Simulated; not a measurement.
The system is Te2W.

```
W Te
1.0
     3.49600    0.00000    0.00000
     0.00000    6.28200    0.00000
     0.00000    0.00000   14.07000
W Te
4 8
Direct
  0.00000 0.90050 0.50000
  0.50000 0.09950 0.00000
  0.50000 0.54140 0.51490
  0.00000 0.45860 0.01490
  0.50000 0.80020 0.36000
  0.00000 0.19980 0.86000
  0.00000 0.85170 0.11070
  0.50000 0.14830 0.61070
  0.50000 0.35590 0.15510
  0.00000 0.64410 0.65510
  0.00000 0.29410 0.40350
  0.50000 0.70590 0.90350
```

* Program: an electronic-structure code
* Task: relaxation of cell and atoms
* Functional: revPBE
* Potentials or basis: built-in PAW
* Cutoff: 420 eV (not typed: the program's choice for these potentials)
* k mesh: 8 × 5 × 2
* Occupations: fermi-dirac, width 0.05 eV
* Spin: no spin polarisation

At the start: volume 25.75 Å³/atom.

**Question.** Where does the relaxation end?

**Answer.** It ends after 23 steps and the volume is 37.24 Å³/atom (+44.6 %); space group Pnma (No. 62, to 0.05 Å).

Step by step:
```tsv
step	energy change (eV)	largest force (eV/Å)	volume (Å³)
1	0.0000	0.2896	309.00
2	-0.0561	0.6488	348.80
3	-0.3447	0.0640	343.58
4	-0.4256	0.0723	355.18
5	-0.4385	0.1033	368.83
6	-0.4455	0.0080	366.32
7	-0.4456	0.0022	366.30
8	-0.4459	0.0155	366.16
9	-0.4462	0.0172	366.24
10	-0.4464	0.0082	366.12
11	-0.4849	0.0084	366.12
12	-0.5050	0.0509	375.38
13	-0.5317	0.0868	388.41
14	-0.5429	0.1662	406.40
15	-0.5481	0.0087	411.62
16	-0.5483	0.0012	410.76
17	-0.5612	0.0012	410.76
18	-0.5648	0.0034	418.75
19	-0.5672	0.0662	434.20
20	-0.5678	0.0175	444.33
21	-0.5676	0.0198	446.16
22	-0.5676	0.0109	446.93
23	-0.5737	0.0109	446.93
```

Final structure:
```cif
data_structure
_symmetry_space_group_name_H-M 'P 1'
_symmetry_Int_Tables_number 1
_cell_length_a 3.5244
_cell_length_b 6.3627
_cell_length_c 19.9304
_cell_angle_alpha 90.000
_cell_angle_beta 90.000
_cell_angle_gamma 90.000
_cell_volume 446.93
loop_
_atom_site_label
_atom_site_type_symbol
_atom_site_fract_x
_atom_site_fract_y
_atom_site_fract_z
_atom_site_occupancy
W1 W 0.00000 0.92784 0.50230 1
W2 W 0.50000 0.07216 0.00230 1
W3 W 0.50000 0.57158 0.51243 1
W4 W 0.00000 0.42842 0.01243 1
Te1 Te 0.50000 0.83064 0.40232 1
Te2 Te 0.00000 0.16936 0.90232 1
Te3 Te 0.00000 0.82281 0.08137 1
Te4 Te 0.50000 0.17719 0.58137 1
Te5 Te 0.50000 0.33125 0.11241 1
Te6 Te 0.00000 0.66875 0.61241 1
Te7 Te 0.00000 0.32223 0.43338 1
Te8 Te 0.50000 0.67777 0.93338 1
```

Caveat: the volume moved by over 15 %; the plane-wave basis is chosen anew once the cell has moved, so the energies of steps on either side of that aren't comparable; this functional lacks dispersion, which binds the layers, so the pressure and a relaxed spacing across them are unreliable, and here the layers came unbound; the volume moved by +45 % from the deposited cell, more than functionals usually miss; the PAW data sets come from PBE, with cores solved anew for the run's functional, which leaves a small shift of forces and pressure.

The revPBE cell relaxation behind this (12 atoms in its input) took 14 min (wall time) on 4 threads of Intel Xeon at 2.7 GHz, with a peak memory of 2 GiB. Command: `dft run input.yaml --threads 4 --pin off --max-ram 11264MiB --backend cpu --events-out ev --progress --plain --runs-dir out`. The host was shared, so the time is rough. The program was a development build.
